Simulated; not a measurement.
# MgF2: stress in a strained cell, part 2 of 2

MgF2 is deformed so: equal xx and yy strain of +2 %. What stress and forces result, by LAPW, PAW and all-electron datasets made for the crystal?

DFT PBE; a database cell (COD). «Crystal datasets» are all-electron PAW datasets made for this crystal. Earlier steps stand in the parts before.

**5. All-electron PAW on datasets made for the crystal**

input.yaml reads:

```yaml
crystal:
  lattice:
    - [4.713726, 0.0, 0.0]
    - [0.0, 4.713726, 0.0]
    - [0.0, 0.0, 3.0159]
  atoms:
    - { symbol: Mg, position: [0.0, 0.0, 0.0] }
    - { symbol: Mg, position: [0.5, 0.5, 0.5] }
    - { symbol: F, position: [0.3028, 0.3028, 0.0] }
    - { symbol: F, position: [0.1972, 0.8028, 0.5] }
    - { symbol: F, position: [0.6972, 0.6972, 0.0] }
    - { symbol: F, position: [0.8028, 0.1972, 0.5] }
kpoints:
  mp_grid: { grid: [5, 5, 7] }
scf:
  occupations: { method: fermi_dirac, width: 0.02 }
hamiltonian:
  xc: pbe
  pseudopotentials: { kind: all_electron, datasets: crystal }
output:
  forces: true
  stress: true
  eigenvalues: true
  efg: { contact_densities: true }
```

Launch:

```bash
> dft run input.yaml --threads 2 --pin off --max-ram 6144MiB --backend cpu --events-out ev --progress --plain --runs-dir out
```

Output:

```text
hamiltonian.pseudopotentials.datasets: crystal makes datasets for this crystal and solves the spheres of its atoms anew in each pass: cutoff 380.0 eV, the density's 1900.0 eV; for an error of 0.50 meV an atom under PBE, 3.0 meV for the cell; an energy difference from a run of another recipe may be off by several times the error for the cell, under r2SCAN by more, where some 0.1 meV an atom stays at smaller errors; F in spheres of 0.990 Å, 7 of its electrons in bands; Mg in spheres of 1.011 Å, 10 of its electrons in bands
Engine: dft
Pseudopotentials: kind: all_electron
Pseudopotential: Mg, paw, valence charge 10, recommended cutoff 380 eV (normal), Koelling and Harmon's equation, gaussian nucleus
Pseudopotential: F, paw, valence charge 7, recommended cutoff 380 eV (normal), Koelling and Harmon's equation, gaussian nucleus
Functional definition: PBE
  parameter kappa = 0.804
  parameter beta = 0.06672455060314922
  exchange = pbe_x(kappa = kappa, mu = beta*pi^2/3)
  correlation = pbe_c(beta = beta)
Crystal: 6 atoms, lattice volume = 67.011 Å³
Basis set: ecut = 380 eV, 1153 PW (Γ), exchange–correlation on 72×72×48 points (8 copies of the dense FFT grid, shifted against one another)
Bands: 30, of which v1, the nominal top of the filled ones, is band 24 counted from 1 (23 counted from 0)
Symmetry: 16 space group operations
Space group: P42/mnm (ITA 136), of the structure as read, at distance tolerance 4.1e-5 Å
k-points: 24 of 175
Non-local potential: Mg, projectors of the file, l = 0: 2, l = 1: 2
Non-local potential: F, projectors of the file, l = 0: 2, l = 1: 2
PAW form: soft (Blöchl's): semilocal exchange-correlation on the pseudo side does not see the compensation charge
PAW one-centre angular grid: Mg, 110 points (default); XC on its mesh's 1913 points in the sphere
PAW one-centre angular grid: F, 110 points (default); XC on its mesh's 1927 points in the sphere
Initial density: superposition of atomic densities (neutral atoms: chi_scale 0, normalization atom)
Initial wavefunctions: pseudopotential atomic-orbital guess
Functional: x = pbe(κ = 0.804, μ = 0.2195149727645171), c = pbe(β = 0.06672455060314922)
iter 1 solved again at ethr=1.80e-2 eV; its pass at ethr=1.00e-1 eV (dr2=8.64e0 eV) is discarded
SCF iter   1: F=—  HF=-21790.335779 eV  |F-HF|=—  |Δ(HF+E_count)|=         —  Δρ=1.24e-1  dr2=8.61e0  ethr=1.80e-2  ⟨swp⟩=3.2  Hψ=3600  notcnv=0
preconditioner: auto → Resta (q_TF=auto, 2.581 Å⁻¹)  ε∞=2.5  [insulator: Δε(μ)=8.554 eV  Ē_g=20.792 eV  σ=0.020 eV  W_gap=1.00  n_scr=18 (ndim 8)  ℏωp=25.7 eV  f_vac=0.000  D(μ)=0.00/eV (n_scr^D=0)  ε∞_Penn≈2.5]
iter 2 solved again at ethr=6.95e-4 eV; its pass at ethr=1.79e-2 eV (dr2=3.34e-1 eV) is discarded
SCF iter   2: F=—  HF=-21787.952374 eV  |F-HF|=—  |Δ(HF+E_count)|=    2.38e0  Δρ=3.05e-2  dr2=3.32e-1  ethr=6.95e-4  ⟨swp⟩=3.4  Hψ=3297  notcnv=0  defer=14
SCF iter   3: F=—  HF=-21787.900224 eV  |F-HF|=—  |Δ(HF+E_count)|=   5.22e-2  Δρ=1.69e-2  dr2=1.72e-1  ethr=6.93e-4  ⟨swp⟩=2.5  Hψ=1459  notcnv=0  defer=8
SCF iter   4: F=—  HF=-21787.921789 eV  |F-HF|=—  |Δ(HF+E_count)|=   2.16e-2  Δρ=4.14e-3  dr2=4.16e-3  ethr=3.59e-4  ⟨swp⟩=3.8  Hψ=1904  notcnv=0  defer=10
SCF iter   5: F=—  HF=-21787.929286 eV  |F-HF|=—  |Δ(HF+E_count)|=   7.50e-3  Δρ=3.65e-4  dr2=3.45e-5  ethr=8.67e-6  ⟨swp⟩=4.0  Hψ=1922  notcnv=0  defer=8
SCF iter   6: F=—  HF=-21787.929381 eV  |F-HF|=—  |Δ(HF+E_count)|=   9.53e-5  Δρ=2.73e-4  dr2=2.77e-5  ethr=7.19e-8  ⟨swp⟩=4.3  Hψ=2235  notcnv=0  defer=2
SCF iter   7: F=—  HF=-21787.929388 eV  |F-HF|=—  |Δ(HF+E_count)|=   7.09e-6  Δρ=8.60e-5  dr2=3.43e-6  ethr=5.78e-8  ⟨swp⟩=3.0  Hψ=1590  notcnv=0
SCF iter   8: F=—  HF=-21787.929393 eV  |F-HF|=—  |Δ(HF+E_count)|=   4.55e-6  Δρ=1.39e-5  dr2=1.14e-7  ethr=7.14e-9  ⟨swp⟩=3.0  Hψ=1683  notcnv=0
SCF iter   9: F=-21787.929393 eV  HF=-21787.929393 eV  |F-HF|=9.58e-9  |Δ(HF+E_count)|=   4.14e-8  Δρ=4.99e-6  dr2=1.13e-8  ethr=2.37e-10  ⟨swp⟩=3.0  Hψ=1544  notcnv=0
SCF 1 converged in 9 iterations: F = -21787.929392 eV  dr2 = 1.13e-8
  Residual-converged pass: ⟨swp⟩=3.0  Hψ=1469  notcnv=0  max |occ|·‖R‖ = 6.6e-6 eV (tolerance 6.7e-6 eV)  dr2=1.16e-8  dr2_onsite=7.61e-9  max |Δocc| = 0.0e0
SCF converged after 9 iterations
Free energy (F): -21787.929392 eV
Harris-Foulkes:  -21787.929392 eV  (|F-HF|=9.58e-9)
Internal energy: -21787.929392 eV  (E = F + TS)
E sigma→0 (E₀):  -21787.929392 eV
Past the cutoff: the bands carry plane waves up to 1.75 times it, of which those up to 1.5 times it add -0.000185 eV an atom, each by itself; the spheres take 0.000257 eV an atom off the energy for waves past 1.75 times it
By the cutoff:   a pressure is off by up to 0.008 GPa (1.2 times the spheres' own share and the shells' term, over an atom's volume, and 0.004 GPa: a bound that held against runs at twice the plane waves)
Past the cutoffs: a stress includes 0.0022 GPa for waves and charges beyond them, in addition to the slope of what the spheres take
In the spheres:  the bands' charges fall short by 1.3e-7 e at most (sound up to 1e-3)
Fermi energy:    5.499664 eV
--- Per-component energies (eV) ---
  The terms above E_closure are by the made datasets' own strengths, without shells solved beside the bands.
--- Forces (eV/Å), atoms counted from 1 ---
  atom   1  Mg     0.00000000    -0.00000000     0.00000000
  atom   2  Mg     0.00000000    -0.00000000     0.00000000
  atom   3  F     -0.01084597    -0.01084597     0.00000000
  atom   4  F      0.01084597    -0.01084597     0.00000000
  atom   5  F      0.01084597     0.01084597     0.00000000
  atom   6  F     -0.01084597     0.01084597     0.00000000
  max |Σ_I F_I| component: 3.47e-18 eV/Å
--- Stress (GPa, compression-positive) ---
        0.850081       0.000000       0.000000
        0.000000       0.850081       0.000000
        0.000000       0.000000       4.617968
  P = ⅓ Tr σ = 2.1060 GPa (21.060 kbar)
--- PAW observables at the nuclei: V_zz in 10²¹ V/m², potentials from the cell's mean, atoms counted from 1 ---
  atom   1  Mg V_zz =    -0.512553   η = 0.3610   by run symmetry: allowed
            electrostatic potential = -1100.106102 V   contact ρ = 7799.748007 e/Å³
  atom   2  Mg V_zz =    -0.512553   η = 0.3610   by run symmetry: allowed
            electrostatic potential = -1100.106102 V   contact ρ = 7799.748007 e/Å³
  atom   3  F  V_zz =    -5.079936   η = 0.4799   by run symmetry: allowed
            electrostatic potential = -735.918229 V   contact ρ = 3126.562435 e/Å³
  atom   4  F  V_zz =    -5.079936   η = 0.4799   by run symmetry: allowed
            electrostatic potential = -735.918229 V   contact ρ = 3126.562435 e/Å³
  atom   5  F  V_zz =    -5.079936   η = 0.4799   by run symmetry: allowed
            electrostatic potential = -735.918229 V   contact ρ = 3126.562435 e/Å³
  atom   6  F  V_zz =    -5.079936   η = 0.4799   by run symmetry: allowed
            electrostatic potential = -735.918229 V   contact ρ = 3126.562435 e/Å³
--- Band table (eV; the first three rows and the last of 24) ---
  k-point 0: bands = ["-68.9318", "-68.9311", "-35.7054", "-35.7054", "-35.6868", "-35.6868", "-35.6839", "-35.6811", "-18.6346", "-17.8825", "-17.8825", "-17.8097", "-1.9898", "-0.3950", "-0.0806", "-0.0806", "0.1961", "0.2919", "0.8753", "0.8753", "1.3286", "1.6691", "1.6691", "2.0092", "8.9889", "14.1771", "14.1771"]
  k-point 1: bands = ["-68.9313", "-68.9306", "-35.7030", "-35.7030", "-35.6927", "-35.6903", "-35.6865", "-35.6865", "-18.5606", "-17.8690", "-17.8690", "-17.8129", "-1.8575", "-0.2579", "-0.0144", "-0.0144", "0.0791", "0.1306", "0.6819", "0.6819", "0.9457", "1.6071", "1.6071", "1.9206", "9.5952", "14.6365", "14.6365"]
  k-point 2: bands = ["-68.9301", "-68.9296", "-35.7125", "-35.7109", "-35.6974", "-35.6974", "-35.6862", "-35.6862", "-18.3686", "-17.8440", "-17.8384", "-17.8384", "-1.5080", "-0.3287", "-0.1324", "0.0577", "0.0577", "0.1219", "0.2276", "0.3882", "0.3882", "1.4340", "1.4340", "1.6493", "11.0564", "15.7245", "15.7245"]
  k-point 23: bands = ["-68.9290", "-68.9290", "-35.7281", "-35.7278", "-35.6921", "-35.6919", "-35.6868", "-35.6868", "-18.0132", "-17.9905", "-17.8508", "-17.8462", "-1.5492", "-1.4973", "-0.8090", "-0.8046", "0.2206", "0.5112", "0.5777", "0.7975", "1.3240", "1.3791", "1.4684", "1.5077", "14.2919", "14.9613", "15.1910"]
```

Wall time 7.2 s (2 threads of Arm Neoverse V1, shared host); peak memory 0.59 GiB.

Read from it: pressure 2.11 GPa; gap on the k mesh 6.98 eV (an odd mesh misses the zone boundary); largest force 0.015 eV/Å; Vzz Mg1 -0.51 (η = 0.36), F3 -5.08 (η = 0.48) (10²¹ V/m²).

**6. Side by side**

Stress (GPa, compression positive):

```csv
method,xx,yy,zz,yz,xz,xy
LAPW,0.85,0.85,4.62,0.00,0.00,0.00
PAW,0.81,0.81,4.59,0.00,0.00,0.00
crystal datasets,0.85,0.85,4.62,0.00,0.00,0.00
```

Forces (eV/Å):

| atom | LAPW x | LAPW y | LAPW z | PAW x | PAW y | PAW z | crystal datasets x | crystal datasets y | crystal datasets z |
| --- | --- | --- | --- | --- | --- | --- | --- | --- | --- |
| Mg1 | 0.000 | 0.000 | 0.000 | 0.000 | 0.000 | 0.000 | 0.000 | 0.000 | 0.000 |
| Mg2 | 0.000 | 0.000 | 0.000 | 0.000 | 0.000 | 0.000 | 0.000 | 0.000 | 0.000 |
| F3 | -0.011 | -0.011 | 0.000 | -0.009 | -0.009 | 0.000 | -0.011 | -0.011 | 0.000 |
| F4 | 0.011 | -0.011 | 0.000 | 0.009 | -0.009 | 0.000 | 0.011 | -0.011 | 0.000 |
| F5 | 0.011 | 0.011 | 0.000 | 0.009 | 0.009 | 0.000 | 0.011 | 0.011 | 0.000 |
| F6 | -0.011 | 0.011 | 0.000 | -0.009 | 0.009 | 0.000 | -0.011 | 0.011 | 0.000 |

| method | pressure (GPa) | gap on the k mesh (eV) | largest force (eV/Å) | Vzz Mg1 (10²¹ V/m²) | Vzz F3 (10²¹ V/m²) | SCF cycles, all passes |
| --- | --- | --- | --- | --- | --- | --- |
| LAPW | 2.11 | 6.98 | 0.015 | – | – | 8 |
| PAW | 2.07 | 6.99 | 0.013 | -0.50 | -5.12 | 6 |
| crystal datasets | 2.11 | 6.98 | 0.015 | -0.51 | -5.08 | 9 |

**7. Summary of results**

What follows sums up all 2 parts.

| quantity | value |
| --- | --- |
| pressure | LAPW 2.11, PAW 2.07, crystal datasets 2.11 GPa |
| largest shear or deviatoric stress (LAPW) | 2.51 GPa |

**Reading.** The largest part of the stress beyond the pressure is 2.51 GPa in size, in the zz component; the atoms are carried along and not relaxed. No run of the undeformed cell stands beside it, so the pressure holds what the given cell had before the change. PAW: stress within 0.04 GPa of LAPW. Crystal datasets: stress within 0.01 GPa of LAPW.
